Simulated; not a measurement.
**LDA, PBE, PBEsol and r²SCAN on Ru**

```yaml
crystal:
  lattice:
    - [2.70580, 0.00000, 0.00000]
    - [-1.35290, 2.34329, 0.00000]
    - [0.00000, 0.00000, 4.28190]
  atoms:
    - { symbol: Ru, position: [0.33333, 0.66667, 0.25000] }
    - { symbol: Ru, position: [0.66667, 0.33333, 0.75000] }
```

Atoms are numbered in the order listed.

The cell is COD entry 9017842, as deposited and not checked against the literature; nothing was relaxed.

One fixed cell is solved with several functionals by LAPW (all electrons), scalar-relativistically. A positive pressure means that the functional wants a larger cell.

The runs use a Γ-centred 14×14×8 k mesh, Fermi–Dirac smearing of 0.03 eV, basis error target 0.5 meV/atom, no spin polarisation.

Question: Order the settings by the pressure that they give at this fixed cell, lowest first.
A. PBE
B. r²SCAN
C. PBEsol
D. LDA

Answer: D (-12.17 GPa), C (-6.27 GPa), B (-1.95 GPa), A (4.49 GPa).

```json
{"setting": "PBE", "P (GPa)": "4.49", "lowest level at Γ above −25 eV, from the valence-band top or, without a gap, the Fermi level (eV)": "-7.97"}
{"setting": "LDA", "P (GPa)": "-12.17", "lowest level at Γ above −25 eV, from the valence-band top or, without a gap, the Fermi level (eV)": "-8.04"}
{"setting": "PBEsol", "P (GPa)": "-6.27", "lowest level at Γ above −25 eV, from the valence-band top or, without a gap, the Fermi level (eV)": "-8.05"}
{"setting": "r²SCAN", "P (GPa)": "-1.95", "lowest level at Γ above −25 eV, from the valence-band top or, without a gap, the Fermi level (eV)": "-8.31"}
```

Cost: 4 timed runs behind this (inputs of 2 atoms) took 34 to 63 s of wall time each, on one thread of Arm Neoverse V1 (where recorded). Launch command of the longest: `dft run input.yaml --threads 1 --pin off --max-ram 2048MiB --backend cpu --events-out ev --progress --plain --runs-dir out`. Some hosts were shared, so the times are rough. The program was a development build.
